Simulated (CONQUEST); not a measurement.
**ZnSe (Stilleite) under changes of volume**

One of the cells (22.757 Å³/atom); the others are scaled copies at fixed shape and fractional positions:

```xyz
4
Lattice="4.0076 0.0000 0.0000 0.0000 4.0076 0.0000 0.0000 0.0000 5.6676" Properties=species:S:1:pos:R:3 pbc="T T T"
Se    0.0000    2.0038    1.4169
Se    2.0038    0.0000    4.2507
Zn    0.0000    0.0000    0.0000
Zn    2.0038    2.0038    2.8338
```

* Program: CONQUEST 1.3
* Functional: PBE
* Potentials or basis: PseudoDojo NC PBE, SZP, grid of 40 × 40 × 60 points
* k mesh: 7 × 7 × 5
* Occupations: fermi-dirac, width 0.05 eV
* Spin: no spin polarisation

```csv
volume (Å³/atom),energy over the lowest point (meV/atom),pressure (GPa),gap on the mesh (eV)
21.391,95.31,10.5,2.05
21.846,68.36,8.5,1.92
22.301,46.65,6.9,1.79
22.757,29.27,5.4,1.67
23.212,?,?,?
23.667,6.31,2.8,1.45
24.122,0.00,1.6,1.35
```

What does the run at 23.212 Å³/atom give?

Energy over the lowest point 15.95 meV/atom; pressure 4.0 GPa; gap on the mesh 1.56 eV.

Worked out: A Birch-Murnaghan fit of order 3 (a polynomial in V^(-2/3)) to the other rows has no minimum within the range. It gives 15.99 meV/atom at 23.212 Å³/atom, against the run's 15.95, and -dE/dV = 4.0 GPa, against 4.0. A straight line through the other rows of the gap, of slope -5.83 eV per unit of ln V, gives 1.56 eV, against the run's 1.56.

Energies are extrapolated to zero smearing.

Caveats: the atomic basis is small; an odd mesh through Γ misses points on the zone boundary, where band edges often lie; the basis of atomic orbitals isn't converged, which shifts pressures, moduli and gaps; the run breaks the cell's symmetry a little (some runs). Spin-orbit coupling on Se is left out.

Cost: 7 timed runs behind this (PBE equation of state) needed 15 to 18 s of wall time each (median 17 s), on one thread of Intel Xeon 6975P-C (Granite Rapids). Launch command: `Conquest`. The hosts were shared with other jobs.
